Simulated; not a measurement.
## HgTe (Coloradoite): the effect of functional

HgTe (Coloradoite):

```xyz
2
Lattice="0.0000 3.2145 3.2145 3.2145 0.0000 3.2145 3.2145 3.2145 0.0000" Properties=species:S:1:pos:R:3 pbc="T T T"
Hg    0.0000    0.0000    0.0000
Te    4.8217    4.8217    4.8217
```

Alike in all runs:

* Program: an electronic-structure code
* Task: band structure
* Potentials or basis: all-electron LAPW, scalar-relativistic
* Cutoff: 262 eV (chosen from the basis error)
* Basis error allowed: 0.001 eV/atom
* k mesh: 7 × 7 × 7
* Occupations: fermi-dirac, width 0.05 eV
* Spin: no spin polarisation

```csv
functional,pressure (GPa)
PBEsol,1.8
LDA,?
r2SCAN,3.2
PBE,4.6
```

**Question.** What does the run with functional LDA give?

**Answer.** Pressure 0.2 GPa.

Cost: 4 timed runs behind this (inputs of 2 atoms) took 31 to 38 s of wall time each, on one thread of Arm Neoverse V2. The hosts were shared with other jobs. The program was a development build.
